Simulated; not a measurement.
Starting structure of a cell relaxation (symmetry kept):

```cif
data_structure
_symmetry_space_group_name_H-M 'P 1'
_symmetry_Int_Tables_number 1
_cell_length_a 3.1405
_cell_length_b 3.1405
_cell_length_c 5.6055
_cell_angle_alpha 90.000
_cell_angle_beta 90.000
_cell_angle_gamma 120.000
_cell_volume 47.88
loop_
_atom_site_label
_atom_site_type_symbol
_atom_site_fract_x
_atom_site_fract_y
_atom_site_fract_z
_atom_site_occupancy
V1 V 0.00000 0.00000 0.00000 1
S1 S 0.66667 0.33333 0.73838 1
S2 S 0.33333 0.66667 0.26162 1
```

Method: DFT PBE, scalar-relativistic, plane waves, PAW.

Cutoff 420 eV; k points 18×18×8 on the computed 3-atom cell (Γ-centred); Gaussian smearing, width 0.10 eV; no spin polarisation.

Question: What does it relax to?

Answer: The volume rises by 3.27 Å³/atom to 19.23 Å³/atom, and the energy falls by 30.3 meV/atom. Final structure:
```xyz
3
Lattice="3.1833 0.0000 0.0000 -1.5917 2.7568 0.0000 0.0000 0.0000 6.5725" Properties=species:S:1:pos:R:3 pbc="T T T"
V     0.0000    0.0000    0.0000
S     1.5917    0.9189    5.1058
S     0.0000    1.8379    1.4667
```

The cell holds layers, and where no dispersion correction was added their binding is poorly described. Spin polarisation was left out, and a magnetic state may lie lower.

Cost: 1 run of about 2.7 core-minutes, on Arm Neoverse V2 (shared hosts).